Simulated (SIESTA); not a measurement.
# NiI2 under changes of volume

One of the cells (28.618 Å³/atom); the others are scaled copies at fixed shape and fractional positions:

```
I Ni
1.0
     1.94600    1.12352    6.54467
    -1.94600    1.12352    6.54467
     0.00000   -2.24705    6.54467
I Ni
2 1
Direct
  0.75000 0.75000 0.75000
  0.25000 0.25000 0.25000
  0.00000 0.00000 0.00000
```

```yaml
Program: SIESTA 5.4.2
Functional: PBEsol
Potentials_or_basis: PseudoDojo 0.4 standard (PBEsol files)
Basis: DZP (energy shift 0.003 Ry; two zetas on semicore shells)
Grid_cutoff: 800 Ry
Energy_shift: 0.003 Ry
k_mesh: 6 × 6 × 6
Occupations: fermi-dirac, width 0.05 eV
Spin: collinear spin, ferromagnetic start
Starting_moments: "[0.0, 0.0, 1.0] μB"
```

| volume (Å³/atom) | energy over the lowest point (meV/atom) | pressure (GPa) | moment (μB per cell) | largest force (eV/Å) |
| --- | --- | --- | --- | --- |
| 26.901 | 0.00 | -0.8 | 1.84 | 0.697 |
| 27.473 | 4.06 | -1.7 | 1.89 | 0.798 |
| 28.046 | 11.28 | -2.5 | 1.92 | 0.890 |
| 28.618 | ? | ? | ? | ? |
| 29.191 | 33.83 | -3.9 | 1.96 | 1.043 |
| 29.763 | 48.68 | -4.5 | 1.97 | 1.111 |
| 30.335 | 65.62 | -5.0 | 1.98 | 1.171 |

Problem. What does the run at 28.618 Å³/atom give?

Solution. Energy over the lowest point 21.29 meV/atom; pressure -3.2 GPa; moment 1.95 μB per cell; largest force 0.970 eV/Å.

Worked out: A Birch-Murnaghan fit of order 3 (a polynomial in V^(-2/3)) to the other rows has its minimum at 26.51 Å³/atom, just outside them, with B0 = V·E''(V) = 48 GPa and B' = 3.6 at fixed shape and positions, which overstates the stiffness. It gives 21.27 meV/atom at 28.618 Å³/atom, against the run's 21.29, and -dE/dV = -3.2 GPa, against -3.2. A parabola through the other rows of the moment, of slope 0.0387 μB per Å³/atom there, gives 1.94 μB, against the run's 1.95.

Energies are extrapolated to zero smearing.

Caveats: short orbitals over semicore shells can move pressures by several GPa; the basis of atomic orbitals isn't converged, which shifts pressures, moduli and gaps; forces of over 1 eV/Å show positions far from the minimum, so gaps and moduli don't describe the material at rest (some runs).

Time and hardware: 7 timed runs behind this (PBEsol single point; inputs of 3 atoms) took 3 to 4 min of wall time each (median 3.6 min), on one thread of Arm Neoverse V2. Launch command of the longest: `siesta < NiI2.fdf > NiI2.out 2>&1`. The hosts were shared with other jobs.
